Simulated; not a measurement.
Write the native input for the program that does the following.

| Item | Value |
| --- | --- |
| Task | single point |
| Functional | PBE |
| Potentials or basis | built-in PAW |
| Cutoff | 420 eV (not typed: the program's choice for these potentials) |
| k mesh | 7 × 7 × 7 |
| Occupations | fermi-dirac, width 0.05 eV |
| Spin | no spin polarisation |

Crystal: NaWO3.

```xyz
5
Lattice="3.8600 0.0000 0.0000 0.0000 3.8600 0.0000 0.0000 0.0000 3.8600" Properties=species:S:1:pos:R:3 pbc="T T T"
W     1.9300    1.9300    1.9300
Na    0.0000    0.0000    0.0000
O     1.9300    0.0000    1.9300
O     0.0000    1.9300    1.9300
O     1.9300    1.9300    0.0000
```

The input as run:

input.yaml

```yaml
crystal:
  lattice:
    - [3.86, 0.0, 0.0]
    - [0.0, 3.86, 0.0]
    - [0.0, 0.0, 3.86]
  atoms:
    - { symbol: W, position: [0.5, 0.5, 0.5] }
    - { symbol: Na, position: [0.0, 0.0, 0.0] }
    - { symbol: O, position: [0.5, 0.0, 0.5] }
    - { symbol: O, position: [0.0, 0.5, 0.5] }
    - { symbol: O, position: [0.5, 0.5, 0.0] }
hamiltonian:
  xc: pbe
  pseudopotentials: { kind: paw }
kpoints:
  mp_grid: { grid: [7, 7, 7] }
scf:
  occupations: { method: fermi_dirac, width: 0.05 }
output:
  forces: true
  stress: true
  eigenvalues: true
```

Potentials or basis: built-in PAW.

Launch:

```console
$ dft run input.yaml --threads 2 --pin off --max-ram 5120MiB --backend cpu --events-out ev --progress --plain --runs-dir out
```

It gave:

| Item | Value |
| --- | --- |
| Pressure | 8.3 GPa |
| Band gap on the k mesh | none (metal or under the smearing width) |

Caveat: the pressure holds a Pulay correction of +0.6 GPa for the finite cutoff; an odd number of electrons without spin polarisation forces a metal; a magnetic or distorted state may lie lower.

Wall time 1.1 s on 2 threads of Arm Neoverse V1 (shared host), peak memory 0.32 GiB.
